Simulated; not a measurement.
# Mo2C polymorphs, one row open

Method: DFT PBE, scalar-relativistic, plane waves, PAW. Settings: cutoff 420 eV, Γ-centred meshes spaced at most about 0.3 Å⁻¹, and about 0.25 Å⁻¹ or finer for metals (2π included), Gaussian smearing. No spin polarisation.

These are static total energies at zero pressure. Rows are sorted by volume; energies count from the lowest form computed. Coordination counts C atoms around Mo (those within 1.25 times the shortest such distance or 1.15 times the sum of covalent radii; a plus sign parts nearer from farther groups; a slash parts the counts of unlike sites). The table shows 5 of 11 forms computed.

```tsv
row	form	source	atoms	coordination	V (Å³/atom)	gap on mesh (eV)	ΔE (meV/atom)
1	I4/mmm	invented	3	Mo 4	12.1	0	559
2	Cm	invented	6	Mo 2+1/3/4	12.5	0	?
3	anti-cadmium chloride type, R-3m	invented	3	Mo 3	12.5	0	69
4	Pbcn	Materials Project, matches COD	12	Mo 3	12.5	0	0
5	anti-fluorite type, Fm-3m	invented	3	Mo 4	12.7	0	801
```

The cell of row 2:

```
Mo C
1.0
     5.47015   -1.51121    0.00000
     5.47015    1.51121    0.00000
    -0.77084    0.00000    4.52340
Mo C
4 2
Cartesian
  1.0750 0.0000 1.5090
  3.9392 0.0000 1.0646
  5.3551 0.0000 3.6201
  8.2018 0.0000 3.1587
  1.4871 0.0000 4.1200
  10.4496 0.0000 0.0979
```

Task: Estimate the missing energy, and say where the row ranks.

Result: 149 meV/atom, which puts it above row 3 and below row 1. Counting C atoms around Mo, row 2 has Mo 2+1/3/4 and the lowest form (row 4) has Mo 3.

The lowest form is a structure that the Crystallography Open Database (COD) lists.

Cells relaxed within their symmetry can be saddle points. Some types were kept out of the candidates beforehand, so the set may lack a known form.
